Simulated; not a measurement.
Input, command and steps of a relaxation.

```yaml
crystal:
  lattice:
    - [-7.6924418836, -6.6618500884, 0.0]
    - [-9.6155523546, 3.3309250442, 0.0]
    - [-5.7693314127, -1.1103083481, -9.4492159505]
  atoms:
    - { symbol: Zn, position: [0.8571087711, 0.7142516283, 0.000102258], spin: 0.111 }
    - { symbol: Zn, position: [0.7142516283, 0.4285373426, 0.000102258], spin: 0.111 }
    - { symbol: Zn, position: [0.4285373426, 0.8571087711, 0.000102258], spin: 0.111 }
    - { symbol: Zn, position: [0.5713944854, 0.1428230569, 0.000102258] }
    - { symbol: Zn, position: [0.2856801997, 0.5713944854, 0.000102258] }
    - { symbol: Zn, position: [0.1428230569, 0.2856801997, 0.000102258] }
    - { symbol: Zn, position: [0.999965914, 0.999965914, 0.000102258] }
    - { symbol: Zn, position: [0.079396684, 0.9365395412, 0.3332385193] }
    - { symbol: Zn, position: [0.9365395412, 0.6508252555, 0.3332385193] }
    - { symbol: Zn, position: [0.6508252555, 0.079396684, 0.3332385193] }
    - { symbol: Zn, position: [0.7936823983, 0.3651109697, 0.3332385193] }
    - { symbol: Zn, position: [0.5079681126, 0.7936823983, 0.3332385193] }
    - { symbol: Zn, position: [0.3651109697, 0.5079681126, 0.3332385193] }
    - { symbol: Zn, position: [0.2222538269, 0.2222538269, 0.3332385193] }
    - { symbol: Zn, position: [0.3016749675, 0.1588178247, 0.6664036688] }
    - { symbol: Zn, position: [0.1588178247, 0.873103539, 0.6664036688] }
    - { symbol: Zn, position: [0.873103539, 0.3016749675, 0.6664036688] }
    - { symbol: Zn, position: [0.0159606818, 0.5873892533, 0.6664036688], spin: 0.111 }
    - { symbol: Zn, position: [0.7302463961, 0.0159606818, 0.6664036688] }
    - { symbol: Zn, position: [0.5873892533, 0.7302463961, 0.6664036688] }
    - { symbol: Zn, position: [0.4445321104, 0.4445321104, 0.6664036688] }
    - { symbol: S, position: [0.9404379969, 0.7975808541, 0.7501145807], spin: 0.111 }
    - { symbol: S, position: [0.7975808541, 0.5118665684, 0.7501145807], spin: 0.111 }
    - { symbol: S, position: [0.5118665684, 0.9404379969, 0.7501145807], spin: 0.111 }
    - { symbol: S, position: [0.6547237112, 0.2261522826, 0.7501145807] }
    - { symbol: S, position: [0.3690094255, 0.6547237112, 0.7501145807] }
    - { symbol: S, position: [0.2261522826, 0.3690094255, 0.7501145807] }
    - { symbol: S, position: [0.0832951398, 0.0832951398, 0.7501145807] }
    - { symbol: S, position: [0.3849958808, 0.2421387379, 0.4164409291] }
    - { symbol: S, position: [0.2421387379, 0.9564244522, 0.4164409291] }
    - { symbol: S, position: [0.9564244522, 0.3849958808, 0.4164409291] }
    - { symbol: S, position: [0.0992815951, 0.6707101665, 0.4164409291] }
    - { symbol: S, position: [0.8135673094, 0.0992815951, 0.4164409291] }
    - { symbol: S, position: [0.6707101665, 0.8135673094, 0.4164409291] }
    - { symbol: S, position: [0.5278530236, 0.5278530236, 0.4164409291] }
    - { symbol: S, position: [0.1625688424, 0.0197116996, 0.0837220442] }
    - { symbol: S, position: [0.0197116996, 0.7339974138, 0.0837220442] }
    - { symbol: S, position: [0.7339974138, 0.1625688424, 0.0837220442] }
    - { symbol: S, position: [0.8768545567, 0.4482831281, 0.0837220442], spin: 0.111 }
    - { symbol: S, position: [0.591140271, 0.8768545567, 0.0837220442] }
    - { symbol: S, position: [0.4482831281, 0.591140271, 0.0837220442] }
    - { symbol: S, position: [0.3054259853, 0.3054259853, 0.0837220442] }
    - { symbol: Na, position: [0.7142857143, 0.7035714286, 0.875], spin: 0.111 }
  host:
    lattice:
      - [1.9231104709, 1.1103083481, 9.4492159505]
      - [-1.9231104709, 1.1103083481, 9.4492159505]
      - [0.0, -2.2206166961, 9.4492159505]
    atoms:
      - { symbol: Zn, position: [0.999965914, 0.999965914, 0.999965914] }
      - { symbol: Zn, position: [0.2222538269, 0.2222538269, 0.2222538269] }
      - { symbol: Zn, position: [0.4445321104, 0.4445321104, 0.4445321104] }
      - { symbol: S, position: [0.0832951398, 0.0832951398, 0.0832951398] }
      - { symbol: S, position: [0.5278530236, 0.5278530236, 0.5278530236] }
      - { symbol: S, position: [0.3054259853, 0.3054259853, 0.3054259853] }
basis:
  ecutwfc: 420
  xc_grid: 2
kpoints:
  mp_grid: { grid: [2, 2, 2], shift: [0.0, 0.0, 0.0] }
hamiltonian:
  xc: pbe
scf:
  occupations: { method: gaussian, width: 0.01 }
output:
  forces: true
  stress: false
  eigenvalues: true
  populations: true
  charged_corrections: { defect_position: [0.71428571, 0.70357143, 0.875] }
  write_density: true
  write_potential: true
  elf: true
  volumetric_format: npy
magnetization:
  spin_polarized: true
relax:
  adjacent_minimum: "off"
  f_tol: 0.025
  max_steps: 45
```

```bash
dft run input.yaml --threads 4 --pin off --max-ram 6144MiB --backend cpu --events-out ev --progress --plain --runs-dir out
```

These are results of an electronic-structure code, DFT PBE, scalar-relativistic, plane waves, PAW, not measurements.

The cell holds a point defect: Na interstitial, neutral.

Of 5 frames 4 are shown, positions in Å and forces in eV/Å; the SCF threshold varies from step to step.

```xyz
43
Lattice="-7.6924 -6.6619 0.0000 -9.6156 3.3309 0.0000 -5.7693 -1.1103 -9.4492" Properties=species:S:1:pos:R:3:forces:R:3 pbc="T T T" step=1 free_energy_over_end_meV_per_atom=14.54
Zn  -13.4618   -3.3309   -0.0010   -1.1960   -0.6549   -0.7984
Zn   -9.6156   -3.3309   -0.0010    1.1981   -0.6519   -0.7984
Zn  -11.5387    0.0000   -0.0010   -0.0021    1.1608   -0.6670
Zn   -5.7693   -3.3309   -0.0010   -0.1080    0.0854    0.0255
Zn   -7.6924    0.0000   -0.0010    0.1282    0.0505    0.0256
Zn   -3.8462    0.0000   -0.0010   -0.0192   -0.1478    0.0269
Zn  -17.3080   -3.3309   -0.0010   -0.0010   -0.0005   -0.0230
Zn  -11.5387    2.2206   -3.1488   -0.0140   -0.0121    0.0136
Zn  -15.3849   -4.4412   -3.1488    0.0176   -0.0031    0.0120
Zn   -7.6924   -4.4412   -3.1488   -0.0037    0.0182    0.0104
Zn  -11.5387   -4.4412   -3.1488   -0.0157    0.0451   -0.1822
Zn  -13.4618   -1.1103   -3.1488    0.0448   -0.0086   -0.1687
Zn   -9.6156   -1.1103   -3.1488   -0.0283   -0.0378   -0.1688
Zn   -5.7693   -1.1103   -3.1488   -0.0009   -0.0014    0.0086
Zn   -7.6924   -2.2206   -6.2970    0.0032    0.2737    0.0280
Zn  -13.4618    1.1103   -6.2970   -0.2453   -0.1405    0.0295
Zn  -13.4618   -5.5515   -6.2970    0.2437   -0.1438    0.0277
Zn   -9.6156    1.1103   -6.2970    0.0037   -0.4992    0.3352
Zn   -9.6156   -5.5515   -6.2970   -0.3864    0.2382    0.2846
Zn  -15.3849   -2.2206   -6.2970    0.3822    0.2449    0.2860
Zn  -11.5387   -2.2206   -6.2970   -0.0011   -0.0006   -0.0564
S   -19.2311   -4.4412   -7.0880   -0.4706   -0.2607    0.3677
S   -15.3849   -4.4412   -7.0880    0.4732   -0.2571    0.3675
S   -17.3080   -1.1103   -7.0880   -0.0025    0.3082    0.2445
S   -11.5387   -4.4412   -7.0880    0.0055   -0.0247    0.0503
S   -13.4618   -1.1103   -7.0880   -0.0229    0.0049    0.0500
S    -9.6156   -1.1103   -7.0880    0.0160    0.0217    0.0491
S    -5.7693   -1.1103   -7.0880    0.0014    0.0024    0.0586
S    -7.6924   -2.2206   -3.9350   -0.0143   -0.0275    0.0055
S   -13.4618    1.1103   -3.9350    0.0325    0.0023    0.0034
S   -13.4618   -5.5515   -3.9350   -0.0168    0.0275    0.0059
S    -9.6156    1.1103   -3.9350    0.0043    0.0129   -0.0155
S    -9.6156   -5.5515   -3.9350    0.0066   -0.0111   -0.0100
S   -15.3849   -2.2206   -3.9350   -0.0124   -0.0048   -0.0128
S   -11.5387   -2.2206   -3.9350    0.0002   -0.0008    0.0742
S    -1.9231   -1.1103   -0.7911   -0.0015   -0.0412    0.0364
S    -7.6924    2.2206   -0.7911    0.0371    0.0188    0.0376
S    -7.6924   -4.4412   -0.7911   -0.0362    0.0213    0.0377
S   -11.5387   -4.4412   -0.7911    0.0053    0.0700    0.1436
S   -13.4618   -1.1103   -0.7911    0.0746   -0.0527    0.1505
S    -9.6156   -1.1103   -0.7911   -0.0802   -0.0429    0.1507
S    -5.7693   -1.1103   -0.7911    0.0009    0.0016   -0.0063
Na  -17.3080   -3.3864   -8.2681    0.0000    0.4174   -0.0392
43
Lattice="-7.6924 -6.6619 0.0000 -9.6156 3.3309 0.0000 -5.7693 -1.1103 -9.4492" Properties=species:S:1:pos:R:3:forces:R:3 pbc="T T T" step=2 free_energy_over_end_meV_per_atom=3.86
Zn  -13.5545   -3.3822   -0.0407   -0.6586   -0.3695   -0.3977
Zn   -9.5226   -3.3822   -0.0407    0.6584   -0.3700   -0.3975
Zn  -11.5388    0.1087   -0.0394    0.0003    0.6265   -0.3285
Zn   -5.7427   -3.3224    0.0072    0.0087    0.0507    0.0097
Zn   -7.6985   -0.0270    0.0074    0.0402   -0.0337    0.0104
Zn   -3.8671    0.0179    0.0078   -0.0496   -0.0175    0.0107
Zn  -17.3078   -3.3305    0.0049    0.0005    0.0009    0.0234
Zn  -11.5455    2.2306   -3.1619   -0.0045   -0.0058   -0.0588
Zn  -15.3901   -4.4520   -3.1616    0.0077    0.0010   -0.0580
Zn   -7.6803   -4.4412   -3.1625   -0.0032    0.0058   -0.0575
Zn  -11.5407   -4.4339   -3.1434   -0.0141    0.0183   -0.0564
Zn  -13.4542   -1.1126   -3.1420    0.0221    0.0029   -0.0537
Zn   -9.6209   -1.1168   -3.1416   -0.0080   -0.0229   -0.0536
Zn   -5.7696   -1.1109   -3.1447    0.0002   -0.0001   -0.0011
Zn   -7.6961   -2.1861   -6.2850   -0.0166    0.0992    0.0085
Zn  -13.4929    1.0870   -6.2841   -0.0781   -0.0648    0.0077
Zn  -13.4268   -5.5682   -6.2843    0.0945   -0.0361    0.0082
Zn   -9.6173    1.0893   -6.2785   -0.0053   -0.2189    0.1332
Zn   -9.6305   -5.5410   -6.2819   -0.1716    0.1083    0.1152
Zn  -15.3682   -2.2132   -6.2817    0.1775    0.0984    0.1153
Zn  -11.5387   -2.2215   -6.2895   -0.0003   -0.0001   -0.0171
S   -19.2618   -4.4583   -7.0866   -0.1978   -0.0977    0.2406
S   -15.3552   -4.4602   -7.0867    0.1853   -0.1196    0.2405
S   -17.3069   -1.0792   -7.0883    0.0127    0.1156    0.1808
S   -11.5337   -4.4340   -7.0830   -0.0082   -0.0216    0.0179
S   -13.4574   -1.1196   -7.0829   -0.0141    0.0183    0.0179
S    -9.6246   -1.1113   -7.0824    0.0215    0.0051    0.0161
S    -5.7696   -1.1114   -7.0846    0.0004    0.0001    0.0038
S    -7.6944   -2.2170   -3.9274   -0.0030   -0.0032    0.0162
S   -13.4647    1.1061   -3.9268    0.0047   -0.0006    0.0147
S   -13.4571   -5.5526   -3.9268   -0.0012    0.0043    0.0148
S    -9.6255    1.1028   -3.9254   -0.0009    0.0261   -0.0310
S    -9.6166   -5.5398   -3.9278    0.0227   -0.0121   -0.0255
S   -15.3736   -2.2263   -3.9277   -0.0223   -0.0134   -0.0252
S   -11.5387   -2.2207   -3.9278    0.0000   -0.0008    0.0213
S    -1.9370   -1.0343   -0.8148   -0.0060   -0.1376    0.0863
S    -7.7501    2.1714   -0.8143    0.1200    0.0644    0.0846
S    -7.6207   -4.4661   -0.8149   -0.1143    0.0716    0.0857
S   -11.5396   -4.4150   -0.7729   -0.0112   -0.0519    0.0287
S   -13.4372   -1.1215   -0.7722   -0.0295    0.0243    0.0352
S    -9.6392   -1.1233   -0.7719    0.0410    0.0050    0.0349
S    -5.7696   -1.1103   -0.7905    0.0001    0.0002    0.0323
Na  -17.3080   -3.3719   -8.3231    0.0002    0.2513   -0.0543
43
Lattice="-7.6924 -6.6619 0.0000 -9.6156 3.3309 0.0000 -5.7693 -1.1103 -9.4492" Properties=species:S:1:pos:R:3:forces:R:3 pbc="T T T" step=4 free_energy_over_end_meV_per_atom=0.01
Zn  -13.6669   -3.4311   -0.0827    0.0102    0.0055   -0.0082
Zn   -9.4274   -3.4601   -0.0828   -0.0086    0.0076   -0.0082
Zn  -11.5218    0.2258   -0.0826   -0.0015   -0.0130   -0.0069
Zn   -5.7058   -3.3101    0.0204    0.0166   -0.0024   -0.0045
Zn   -7.7050   -0.0672    0.0204   -0.0103   -0.0132   -0.0045
Zn   -3.8967    0.0434    0.0199   -0.0066    0.0120   -0.0029
Zn  -17.3082   -3.3321    0.0220    0.0002   -0.0002    0.0037
Zn  -11.5505    2.2401   -3.1963   -0.0032    0.0007    0.0004
Zn  -15.3973   -4.4636   -3.1960    0.0008   -0.0020    0.0000
Zn   -7.6684   -4.4426   -3.1961    0.0025    0.0024    0.0001
Zn  -11.5410   -4.4312   -3.1277   -0.0053    0.0070    0.0102
Zn  -13.4508   -1.1156   -3.1281    0.0081    0.0019    0.0129
Zn   -9.6243   -1.1191   -3.1282   -0.0028   -0.0083    0.0130
Zn   -5.7692   -1.1115   -3.1306   -0.0003   -0.0004    0.0066
Zn   -7.6980   -2.1654   -6.2680   -0.0018   -0.0014   -0.0007
Zn  -13.5079    1.0759   -6.2681    0.0018   -0.0011   -0.0005
Zn  -13.4101   -5.5763   -6.2679    0.0002    0.0026   -0.0018
Zn   -9.6335    1.0684   -6.2776    0.0008   -0.0139    0.0067
Zn   -9.6416   -5.5175   -6.2767   -0.0115    0.0079    0.0044
Zn  -15.3408   -2.2176   -6.2769    0.0106    0.0091    0.0057
Zn  -11.5386   -2.2220   -6.2737   -0.0002    0.0000    0.0010
S   -19.2876   -4.4575   -7.0743    0.0006   -0.0001    0.0185
S   -15.3437   -4.4839   -7.0743   -0.0008   -0.0007    0.0185
S   -17.2928   -1.0553   -7.0738    0.0002   -0.0027    0.0168
S   -11.5392   -4.4269   -7.0770   -0.0030   -0.0026    0.0060
S   -13.4479   -1.1189   -7.0770   -0.0003    0.0027    0.0058
S    -9.6288   -1.1203   -7.0773    0.0033    0.0001    0.0058
S    -5.7693   -1.1116   -7.0780   -0.0001    0.0001    0.0001
S    -7.6937   -2.2081   -3.9133   -0.0006   -0.0025   -0.0027
S   -13.4729    1.1008   -3.9134    0.0023    0.0010   -0.0028
S   -13.4492   -5.5584   -3.9133   -0.0019    0.0013   -0.0022
S    -9.6379    1.0961   -3.9310    0.0004    0.0043   -0.0014
S    -9.6157   -5.5271   -3.9304    0.0034   -0.0026   -0.0012
S   -15.3627   -2.2349   -3.9305   -0.0034   -0.0025   -0.0015
S   -11.5386   -2.2220   -3.9150    0.0000    0.0000   -0.0082
S    -1.9529   -0.9666   -0.8345   -0.0013   -0.0068    0.0002
S    -7.8034    2.1210   -0.8342    0.0077    0.0029   -0.0004
S    -7.5519   -4.4891   -0.8343   -0.0061    0.0053    0.0001
S   -11.5554   -4.4034   -0.7570    0.0090   -0.0210   -0.0112
S   -13.4198   -1.1164   -0.7569   -0.0232    0.0027   -0.0121
S    -9.6408   -1.1453   -0.7570    0.0143    0.0183   -0.0117
S    -5.7691   -1.1114   -0.7765   -0.0005   -0.0001   -0.0097
Na  -17.3081   -3.3323   -8.3882    0.0000    0.0018   -0.0332
43
Lattice="-7.6924 -6.6619 0.0000 -9.6156 3.3309 0.0000 -5.7693 -1.1103 -9.4492" Properties=species:S:1:pos:R:3:forces:R:3 pbc="T T T" step=5 free_energy_over_end_meV_per_atom=0.00
Zn  -13.6637   -3.4326   -0.0841    0.0002   -0.0002    0.0000
Zn   -9.4277   -3.4570   -0.0841    0.0000    0.0003   -0.0001
Zn  -11.5245    0.2238   -0.0840   -0.0004    0.0001   -0.0003
Zn   -5.7043   -3.3099    0.0203   -0.0004    0.0000    0.0001
Zn   -7.7055   -0.0688    0.0203    0.0001    0.0005    0.0001
Zn   -3.8981    0.0437    0.0203    0.0003   -0.0004    0.0002
Zn  -17.3080   -3.3322    0.0224    0.0001    0.0000    0.0003
Zn  -11.5512    2.2408   -3.1951   -0.0005   -0.0002    0.0001
Zn  -15.3972   -4.4642   -3.1950    0.0006   -0.0003    0.0000
Zn   -7.6675   -4.4424   -3.1951   -0.0001    0.0006    0.0000
Zn  -11.5426   -4.4303   -3.1280   -0.0005    0.0002    0.0000
Zn  -13.4492   -1.1144   -3.1279    0.0004    0.0005    0.0000
Zn   -9.6242   -1.1211   -3.1279    0.0001   -0.0006   -0.0001
Zn   -5.7693   -1.1116   -3.1309    0.0000    0.0000   -0.0013
Zn   -7.6974   -2.1678   -6.2692    0.0003   -0.0005   -0.0001
Zn  -13.5061    1.0777   -6.2692    0.0003    0.0006   -0.0001
Zn  -13.4125   -5.5755   -6.2692   -0.0007    0.0000    0.0000
Zn   -9.6328    1.0664   -6.2745   -0.0001   -0.0007    0.0009
Zn   -9.6439   -5.5165   -6.2745   -0.0006    0.0000    0.0009
Zn  -15.3393   -2.2154   -6.2744    0.0007    0.0001    0.0008
Zn  -11.5387   -2.2219   -6.2747    0.0000    0.0000   -0.0006
S   -19.2849   -4.4567   -7.0722    0.0007    0.0004    0.0000
S   -15.3457   -4.4819   -7.0722   -0.0007    0.0004    0.0001
S   -17.2934   -1.0579   -7.0721    0.0000   -0.0008    0.0000
S   -11.5406   -4.4271   -7.0766    0.0004    0.0000   -0.0007
S   -13.4475   -1.1176   -7.0766   -0.0003   -0.0003   -0.0006
S    -9.6279   -1.1209   -7.0766   -0.0001    0.0002   -0.0006
S    -5.7693   -1.1116   -7.0778    0.0000   -0.0001   -0.0002
S    -7.6935   -2.2088   -3.9142   -0.0006   -0.0001    0.0003
S   -13.4726    1.1016   -3.9142    0.0003   -0.0006    0.0004
S   -13.4499   -5.5585   -3.9142    0.0003    0.0005    0.0004
S    -9.6382    1.0959   -3.9288   -0.0002   -0.0001   -0.0001
S    -9.6156   -5.5267   -3.9288    0.0000    0.0001    0.0000
S   -15.3622   -2.2350   -3.9288    0.0001    0.0000   -0.0001
S   -11.5387   -2.2219   -3.9165    0.0000    0.0000    0.0003
S    -1.9535   -0.9681   -0.8331   -0.0001    0.0006    0.0003
S    -7.8016    2.1211   -0.8331   -0.0002   -0.0002    0.0004
S    -7.5529   -4.4880   -0.8332    0.0004   -0.0001    0.0005
S   -11.5530   -4.4060   -0.7589    0.0004   -0.0007   -0.0009
S   -13.4229   -1.1176   -0.7589   -0.0012    0.0002   -0.0009
S    -9.6401   -1.1423   -0.7589    0.0009    0.0008   -0.0010
S    -5.7693   -1.1117   -0.7778    0.0000    0.0000    0.0008
Na  -17.3080   -3.3322   -8.3964    0.0000   -0.0003    0.0007
```

The run took 3.7 min on 4 threads of Intel(R) Xeon(R) 6975P-C (Granite Rapids) (shared host), peak memory 4.9 GiB.